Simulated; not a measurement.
**YPt3 at several levels of theory**

One geometry, relaxed with PBE, and single points on it; plane waves with PAW potentials, scalar-relativistic unless the row names spin-orbit coupling. No spin polarisation. Meshes are on the primitive cell of 4 atoms. Gaps are the least over mesh and band path; pressure is positive in compression. Smearing is Gaussian, 0.10 eV.

Space group Pm-3m (No. 221). a = 4.122 Å, b = 4.122 Å, c = 4.122 Å, α = 90.00°, β = 90.00°, γ = 90.00°
```
atom site symmetry x y z
   Y    1a m-3m  0.0000  0.0000  0.0000
  Pt    3c    4/mm.m  0.0000  0.5000  0.5000
```

| level | cutoff (eV) | k mesh | gap (eV) | pressure (GPa) | rough cost with bands (core-min) |
| --- | --- | --- | --- | --- | --- |
| PBE | 420 | 10×10×10 | 0 | 0.0 | 0.7 |
| r2SCAN | 500 | 10×10×10 | 0 | -3.4 | 1.2 |
| PBE with spin-orbit coupling | 420 | 10×10×10 | 0 | -0.3 | 2.5 |
| LDA | 420 | 10×10×10 | 0 | -11.9 | 0.7 |

Spin-orbit coupling is left out except in a row that names it, which matters for the bands of heavy elements.

Hardware used for the timed runs behind this: one thread of Arm Neoverse V1. The hosts were shared, and the program was a development build.
